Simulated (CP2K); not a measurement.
# Ta2Mo3 in CP2K: settings compared, part 3 of 3

CP2K 2026.2. Earlier steps stand in the parts before.

**4. Work function, vdW-DF2**

File ta2mo3_workfunction.inp:

```
&GLOBAL
  PROJECT ta2mo3_workfunction
  RUN_TYPE ENERGY_FORCE
  PRINT_LEVEL LOW
&END GLOBAL
&FORCE_EVAL
  METHOD QS
  &DFT
    BASIS_SET_FILE_NAME BASIS_MOLOPT_UZH
    POTENTIAL_FILE_NAME POTENTIAL_UZH
    &MGRID
      CUTOFF 675
      REL_CUTOFF 60
      NGRIDS 5
    &END MGRID
    &QS
      METHOD GPW
      EPS_DEFAULT 1.0E-9
    &END QS
    &KPOINTS
      SCHEME MONKHORST-PACK 8 8 1
      GAMMA_CENTERED T
      SYMMETRY T
      SYMMETRY_BACKEND SPGLIB
    &END KPOINTS
    &SCF
      SCF_GUESS ATOMIC
      EPS_SCF 1.0E-6
      MAX_SCF 100
      ADDED_MOS 31
      CHOLESKY OFF
      EPS_EIGVAL 1.0E-7
      &DIAGONALIZATION ON
        ALGORITHM STANDARD
      &END DIAGONALIZATION
      &MIXING ON
        METHOD BROYDEN_MIXING
        ALPHA 0.2
        BETA 1.5
        NBUFFER 8
      &END MIXING
      &SMEAR ON
        METHOD FERMI_DIRAC
        ELECTRONIC_TEMPERATURE 580.23
      &END SMEAR
    &END SCF
    &XC
      &XC_FUNCTIONAL
        &GGA_X_RPW86
        &END GGA_X_RPW86
        &LDA_C_PW
        &END LDA_C_PW
      &END XC_FUNCTIONAL
      &VDW_POTENTIAL
        POTENTIAL_TYPE NON_LOCAL
        &NON_LOCAL
          TYPE LMKLL
          KERNEL_FILE_NAME vdW_kernel_table.dat
          CUTOFF 300
        &END NON_LOCAL
      &END VDW_POTENTIAL
    &END XC
    &PRINT
      &KPOINTS ON
      &END KPOINTS
      &MULLIKEN ON
      &END MULLIKEN
      &MO ON
        ENERGIES T
        OCCUPATION_NUMBERS T
        &EACH
          QS_SCF 0
        &END EACH
        ADD_LAST NUMERIC
      &END MO
      &E_DENSITY_CUBE ON
        STRIDE 1
      &END E_DENSITY_CUBE
      &V_HARTREE_CUBE ON
        STRIDE 1
      &END V_HARTREE_CUBE
      &ELF_CUBE ON
        STRIDE 1
      &END ELF_CUBE
    &END PRINT
  &END DFT
  &SUBSYS
    &CELL
      A 2.8314752416 0.0000000000 0.0000000000
      B -1.0012210033 2.6485483848 0.0000000000
      C 0.0000000000 0.0000000000 23.9199779266
      PERIODIC XYZ
    &END CELL
    &COORD
      SCALED
      Mo  0.0000000000 0.0000000000 0.3135454398
      Ta  0.5000000000 0.5000000000 0.4067727199
      Mo  0.0000000000 0.0000000000 0.5000000000
      Ta  0.5000000000 0.5000000000 0.5932272801
      Mo  0.0000000000 0.0000000000 0.6864545602
    &END COORD
    &KIND Mo
      BASIS_SET DZVP-MOLOPT-PBE-GTH-q14
      POTENTIAL GTH-PBE-q14
    &END KIND
    &KIND Ta
      BASIS_SET DZVP-MOLOPT-PBE-GTH-q13
      POTENTIAL GTH-PBE-q13
    &END KIND
    &PRINT
      &ATOMIC_COORDINATES ON
      &END ATOMIC_COORDINATES
      &CELL ON
      &END CELL
    &END PRINT
  &END SUBSYS
  &PRINT
    &FORCES ON
    &END FORCES
  &END PRINT
&END FORCE_EVAL
```

Potentials or basis: POTENTIAL_UZH Mo GTH-PBE-q14, Ta GTH-PBE-q13; DZVP-MOLOPT-PBE-GTH basis.

Run with:

```bash
$ OMP_NUM_THREADS=1 mpirun -n 4 cp2k.psmp -i ta2mo3_workfunction.inp -o ta2mo3_workfunction.out
```

ta2mo3_workfunction.out:

```text

 CP2K| version string:                                       CP2K version 2026.2
 CP2K| Input file name                                   ta2mo3_workfunction.inp

 GLOBAL| Force Environment number                                              1
 GLOBAL| Basis set file name                                    BASIS_MOLOPT_UZH
 GLOBAL| Potential file name                                       POTENTIAL_UZH
 GLOBAL| MM Potential file name                                     MM_POTENTIAL
 GLOBAL| Coordinate file name                                      __STD_INPUT__
 GLOBAL| Method name                                                        CP2K
 GLOBAL| Project name                                        ta2mo3_workfunction
 GLOBAL| Run type                                                   ENERGY_FORCE
 GLOBAL| FFT library                                                       FFTW3
 GLOBAL| Diagonalization library                                       ScaLAPACK
 GLOBAL| Cholesky decomposition library                                ScaLAPACK
 GLOBAL| DGEMM library                                                      BLAS
 GLOBAL| Direct generalized diagonalization requested                          F
 GLOBAL| Matrix multiplication library                                 ScaLAPACK
 GLOBAL| Global print level                                                  LOW
 GLOBAL| Total number of message passing processes                             4
 GLOBAL| Number of threads for this process                                    1
 GLOBAL| CPU model name                                                  UNKNOWN

 CELL| Volume [angstrom^3]:                                           179.383071
 CELL| Vector a [angstrom]:       2.831     0.000     0.000   |a| =     2.831475
 CELL| Vector b [angstrom]:      -1.001     2.649     0.000   |b| =     2.831475
 CELL| Vector c [angstrom]:       0.000     0.000    23.920   |c| =    23.919978
 CELL| Angle (b,c), alpha [degree]:                                    90.000000
 CELL| Angle (a,c), beta  [degree]:                                    90.000000
 CELL| Angle (a,b), gamma [degree]:                                   110.707912
 CELL| Numerically orthorhombic:                                              NO
 CELL| Periodicity                                                           XYZ

 CELL_REF| Volume [angstrom^3]:                                       179.383071
 CELL_REF| Vector a [angstrom     2.831     0.000     0.000   |a| =     2.831475
 CELL_REF| Vector b [angstrom    -1.001     2.649     0.000   |b| =     2.831475
 CELL_REF| Vector c [angstrom     0.000     0.000    23.920   |c| =    23.919978
 CELL_REF| Angle (b,c), alpha [degree]:                                90.000000
 CELL_REF| Angle (a,c), beta  [degree]:                                90.000000
 CELL_REF| Angle (a,b), gamma [degree]:                               110.707912
 CELL_REF| Numerically orthorhombic:                                          NO
 CELL_REF| Periodicity                                                       XYZ

 GENERATE|  Preliminary Number of Bonds generated:                             0
 GENERATE|  Achieved consistency in connectivity generation.

 *******************************************************************************
 *******************************************************************************
 **            Copyright (C) by CP2K developers group (2000-2026)             **
 *******************************************************************************

 TOTAL NUMBERS AND MAXIMUM NUMBERS

  Total number of            - Atomic kinds:                                   2
                             - Atoms:                                          5
                             - Shell sets:                                     5
                             - Shells:                                        40
                             - Primitive Cartesian functions:                 30
                             - Cartesian basis functions:                    155
[... 75 lines left out ...]
 Extrapolation method: initial_guess

 Number of electrons:                                                         68
 Number of occupied orbitals:                                                 34
 Number of molecular orbitals:                                                65

 Number of orbital functions:                                                130
 Number of independent orbital functions:                                    130

 SCF WAVEFUNCTION OPTIMIZATION

  Step     Update method      Time    Convergence         Total energy    Change
  ------------------------------------------------------------------------------
     1 NoMix/Diag. 0.20E+00    1.0     0.94943224      -322.3459459168 -3.22E+02
     2 Broy./Diag. 0.20E+00    1.2     0.21458810      -326.8865275471 -4.54E+00
     3 Broy./Diag. 0.20E+00    1.2     0.11130654      -325.4550710964  1.43E+00
     4 Broy./Diag. 0.20E+00    1.2     0.18898058      -323.5434794473  1.91E+00
     5 Broy./Diag. 0.20E+00    1.2     0.01538208      -322.0556568296  1.49E+00
     6 Broy./Diag. 0.20E+00    1.2     0.04943661      -321.3570532689  6.99E-01
     7 Broy./Diag. 0.20E+00    1.2     0.00734926      -320.8909943967  4.66E-01
     8 Broy./Diag. 0.20E+00    1.2     0.00478782      -320.9306610534 -3.97E-02
     9 Broy./Diag. 0.20E+00    1.2     0.00223475      -320.9159578359  1.47E-02
    10 Broy./Diag. 0.20E+00    1.2     0.00053942      -320.9311356287 -1.52E-02
    11 Broy./Diag. 0.20E+00    1.2     0.00036630      -320.9311032192  3.24E-05
[... 6 lines left out ...]
    18 Broy./Diag. 0.20E+00    1.2     0.00012504      -320.9307054711  4.77E-04
    19 Broy./Diag. 0.20E+00    1.2     0.00005411      -320.9308421928 -1.37E-04
    20 Broy./Diag. 0.20E+00    1.2     0.00006168      -320.9315456741 -7.03E-04
    21 Broy./Diag. 0.20E+00    1.2     0.00002586      -320.9316526400 -1.07E-04
    22 Broy./Diag. 0.20E+00    1.2     0.00002152      -320.9314561580  1.96E-04
    23 Broy./Diag. 0.20E+00    1.2     0.00001466      -320.9313211273  1.35E-04
    24 Broy./Diag. 0.20E+00    1.2     0.00001340      -320.9312437377  7.74E-05
    25 Broy./Diag. 0.20E+00    1.2     0.00000223      -320.9311961682  4.76E-05
    26 Broy./Diag. 0.20E+00    1.2     0.00000187      -320.9311882564  7.91E-06
    27 Broy./Diag. 0.20E+00    1.2     0.00000063      -320.9311857630  2.49E-06

  *** SCF run converged in    27 steps ***

  Electronic density on regular grids:        -67.9999999962        0.0000000038
  Core density on regular grids:               67.9999999541       -0.0000000459
  Total charge density on r-space grids:       -0.0000000421
  Total charge density g-space grids:          -0.0000000421

  Overlap energy of the core charge distribution:               0.00000000081147
  Self energy of the core charge distribution:               -556.62189632786226
  Core Hamiltonian energy:                                    124.92703923856499
  Hartree energy:                                             149.33929690891750
  Exchange-correlation energy:                                -38.87650936045603
  Dispersion energy:                                            0.30191003503047
  Electronic entropic energy:                                  -0.00102625775745
  Fermi energy:                                                 0.18632044104727

  Total energy:                                              -320.93118576299469
  Total energy (extrapolated to T->0):                       -320.93067263411598

 MO| EIGENVALUES AND OCCUPATION NUMBERS FOR K POINT 1
 MO|
 MO|  Index      Eigenvalue [a.u.]        Eigenvalue [eV]             Occupation
 MO|      1              -2.294553             -62.437957               2.000000
 MO|      2              -2.294545             -62.437738               2.000000
 MO|      3              -2.042243             -55.572268               2.000000
 MO|      4              -2.042243             -55.572256               2.000000
 MO|      5              -2.041038             -55.539468               2.000000
 MO|      6              -1.108443             -30.162267               2.000000
[... 980 lines left out ...]
 MO|     64               0.884595              24.071060               0.000000
 MO|     65               0.911607              24.806101               0.000000
 MO| Sum:                                                              69.862899
 MO| E(Fermi):            0.186320 a.u.          5.070037 eV

 [... the levels of further k-points ...]

 The electron density is written in Cube    file format to the file:

 ta2mo3_workfunction-ELECTRON_DENSITY-1_0.cube

 !-----------------------------------------------------------------------------!
                     Mulliken Population Analysis

 #  Atom  Element  Kind  Atomic population                           Net charge
       1     Mo       1         14.080956                             -0.080956
       2     Ta       2         12.869012                              0.130988
       3     Mo       1         14.100066                             -0.100066
       4     Ta       2         12.869012                              0.130988
       5     Mo       1         14.080954                             -0.080954
 # Total charge                             68.000000                 -0.000000

 !-----------------------------------------------------------------------------!

               ----- ELF is computed on the real space grid -----

 ELF is written in Cube    file format to the file:

 ta2mo3_workfunction-ELF_S1-1_0.cube

 ENERGY| Total FORCE_EVAL ( QS ) energy [hartree]           -320.931189508022214

 FORCES| Atomic forces [hartree/bohr]
 FORCES|   Atom     x               y               z               |f|
 FORCES|      1  8.10819245E-12  9.73194022E-12 -4.76846107E-03   4.76846107E-03
 FORCES|      2  3.37833617E-11  5.11074359E-11 -1.11110749E-02   1.11110749E-02
 FORCES|      3  6.83818349E-15 -2.54401765E-14  2.03068105E-07   2.03068105E-07
 FORCES|      4 -3.37813536E-11 -5.10110067E-11  1.11111508E-02   1.11111508E-02
 FORCES|      5 -8.21377965E-12 -9.73411356E-12  4.76818206E-03   4.76818206E-03
 FORCES| Sum    -9.67409329E-14  6.88156984E-14 -1.79947290E-11
 FORCES| Total atomic force                                       1.79951206E-11
```

It took 40 s on 4 MPI ranks of Arm Neoverse V2, shared host.

What came out:

| Item | Value |
| --- | --- |
| Free energy | -8732.9818 eV |
| Largest force | 0.571 eV/Å |
| Band gap on the k mesh | none (metal or under the smearing width) |
| Mulliken charges | Mo -0.08, -0.10; Ta +0.13 e |
| Work function | 4.10 eV |
| Work function of the upper face | 4.10 eV |
| Work function of the lower face | 4.10 eV |

Forces on the atoms (eV/Å):
```
Mo   0.000  0.000 -0.245
Ta   0.000  0.000 -0.571
Mo   0.000  0.000  0.000
Ta   0.000  0.000  0.571
Mo   0.000  0.000  0.245
```

Caveat: Mulliken charges move with the basis; the potentials were made for another functional, which shifts forces and pressure; the basis of atomic orbitals isn't converged, which shifts pressures, moduli and gaps. Spin-orbit coupling is left out, which matters for the levels of Ta.

**5. The runs side by side**

| level | cutoff of the non-local correlation (Ry) | gap on the mesh (eV) | largest force (eV/Å) | work function (eV) |
| --- | --- | --- | --- | --- |
| PBEsol | - | none | 0.68 | 4.08 |
| rev-vdW-DF2 | 300 | none | 0.57 | 4.11 |
| vdW-DF2 | 300 | none | 0.57 | 4.10 |

Alike in all rows: task work function; potentials or basis POTENTIAL_UZH Mo GTH-PBE-q14, Ta GTH-PBE-q13; DZVP-MOLOPT-PBE-GTH basis; no spin polarisation; cell as given; k mesh 8 × 8 × 1; smearing fermi-dirac 0.05 eV.

Caveats: the potentials were made for another functional, which shifts forces and pressure; the basis of atomic orbitals isn't converged, which shifts pressures, moduli and gaps.

Total energies depend on the potentials used, so only differences within one code and one set of settings carry meaning.
